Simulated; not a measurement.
Level of theory: DFT PBE, scalar-relativistic, plane waves, PAW. Settings: cutoff 420 eV, Γ-centred meshes no coarser than 0.19 Å⁻¹ for metals and 0.3 Å⁻¹ for insulators (2π included), Gaussian smearing.

These are static lattice energies at zero pressure. The comparison covers the computed candidates alone. For metals, differences of a few meV/atom aren't resolved. Spin–orbit coupling is left out. None of the runs of these structures that had spin kept a moment. The lowest one's last run had no spin.

3 distinct structures were compared, and 2 of them are shown here.

Q: Which of these relaxed structures of IrO₂ is the lowest in energy?
A.

```xyz
6
Lattice="4.5288 0.0000 0.0000 0.0000 4.5288 0.0000 0.0000 0.0000 3.1798" Properties=species:S:1:pos:R:3 pbc="T T T"
Ir    0.0000    0.0000    0.0000
Ir    2.2644    2.2644    1.5899
O     1.3968    1.3968    0.0000
O     0.8677    3.6612    1.5899
O     3.1321    3.1321    0.0000
O     3.6612    0.8677    1.5899
```

B.

```xyz
12
Lattice="4.9198 0.0000 0.0000 0.0000 4.9198 0.0000 0.0000 0.0000 4.9198" Properties=species:S:1:pos:R:3 pbc="T T T"
Ir    2.4599    2.4599    0.0000
Ir    2.4599    0.0000    2.4599
Ir    0.0000    2.4599    2.4599
Ir    0.0000    0.0000    0.0000
O     0.7444    4.1754    1.7155
O     4.1754    1.7155    0.7444
O     1.7155    0.7444    4.1754
O     3.2043    3.2043    3.2043
O     4.1754    0.7444    3.2043
O     0.7444    3.2043    4.1754
O     3.2043    4.1754    0.7444
O     1.7155    1.7155    1.7155
```

A: A. The P4_2/mnm (No. 136) one; the other lies 101 meV/atom higher.

Wall time of the runs, where recorded: PBE cell relaxation (7 runs), 7.8 s to 3.3 min each on 1 to 4 threads; PBE relaxation (2 atoms), 87 s on one thread. They ran on various Arm Neoverse and Intel Xeon processors (where recorded). Launch command of the longest: `dft run input.yaml --threads 1 --pin off --max-ram 2560MiB --backend cpu --events-out ev --progress --plain --runs-dir out`. Each time covers all that its run computed. Some hosts were shared, and the program was a development build.
